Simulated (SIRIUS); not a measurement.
Runs of SIRIUS 7.12.0 on TlBr. It takes space group Pm-3m (No. 221, cubic). Conventional cell: a = 3.980 Å, b = 3.980 Å, c = 3.980 Å, α = 90.00°, β = 90.00°, γ = 90.00°. Tl (site symmetry m-3m) has 8 Br at 3.45 Å as nearest neighbours. Br (site symmetry m-3m) is surrounded by 8 Tl at 3.45 Å. 

```csv
task,level,reference energy of the basis,start of the SCF,gap on the mesh (eV),V0 of scaled cells (Å³/atom),B0 (GPa)
equation of state,PBE,-,-,-,33.25,21
single point,PBE,0.06 Ha,LDA density,(b),-,-
single point,PBEsol,0.06 Ha,LDA density,2.19,-,-
equation of state,PBEsol,-,-,-,(a),25
```

Alike in all rows: potentials or basis all-electron FP-LAPW, apw+lo standard; no spin polarisation; cell as given; k mesh 7 × 7 × 7; cutoff (eV) 167; smearing fermi-dirac 0.05 eV.

Task: Fill in the values left out.

Result: (a) 29.93; (b) 2.30.

Caveats: spin-orbit coupling is left out, which as a rule narrows the gap of such compounds by several tenths of an eV (some runs); an odd mesh through Γ misses points on the zone boundary, where band edges often lie (some runs).

A k mesh can miss the band edges, and the runs leave out spin-orbit coupling on Br, Tl.

Wall times with 2 atoms in the input: PBEsol single point, 83 s; PBE single point, 95 s; PBEsol equation of state, 9.5 min; PBE equation of state, 11 min. They ran on one thread of Arm Neoverse V1 or Arm Neoverse V2. The times give a sense of scale, and aren't a controlled comparison. The hosts were shared with other jobs, which can slow a run.
